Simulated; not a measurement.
**Compressing ScPt3: a fit and a missing row**

ScPt3, Pm-3m, a = 3.951 Å. The structure is a COD entry; whether it is the stable form wasn't checked. The program: PBEsol, PAW, 420 eV, Γ-centred 10×10×10 mesh on 4 atoms, Gaussian smearing 0.10 eV; no spin polarisation. Symmetry fixes shape and atoms, so the cell is only scaled; pressure is positive in compression.

```
V (Å³/atom) P (GPa)
     14.499    16.52
     14.961        ?
     15.424     0.00
     15.887    -6.28
     16.350   -11.49
```

Question: Take V0 = 15.424 Å³/atom, fit the third-order Birch–Murnaghan form to the other rows, and predict the missing pressure.

Answer: With the Eulerian strain f = ½[(V0/V)^(2/3) − 1] and y = P/[3f(1 + 2f)^(5/2)], the form is the line y = B0 + 1.5 B0 (B0′ − 4) f. Rows (f, y): 0.02105, 236.0; -0.00976, 225.3; -0.01906, 221.4. Means f = -0.002590, y = 227.57; Σ(Δf)² = 0.0008815, ΣΔfΔy = 0.3172; the slope is their ratio. y = 228.5 + 359.8 f GPa, so B0 = 228.5 GPa and B0′ = 4 + 2 × (359.8)/(3 × 228.5) = 5.05. At V = 14.961, f = 0.01026, y = 232.19 and P = 7.52 GPa. The run gave 7.52 GPa, the same to the digits shown.

Spin–orbit coupling is left out, which can shift energies with elements as heavy as these.

Wall times with 4 atoms in the input, where recorded: PBEsol single point (7 runs), 6.1 to 10 s each; PBEsol cell relaxation, 34 s. They ran on one thread of Arm Neoverse V1. This isn't a like-for-like benchmark. The hosts were shared with other jobs. The program was a development build.
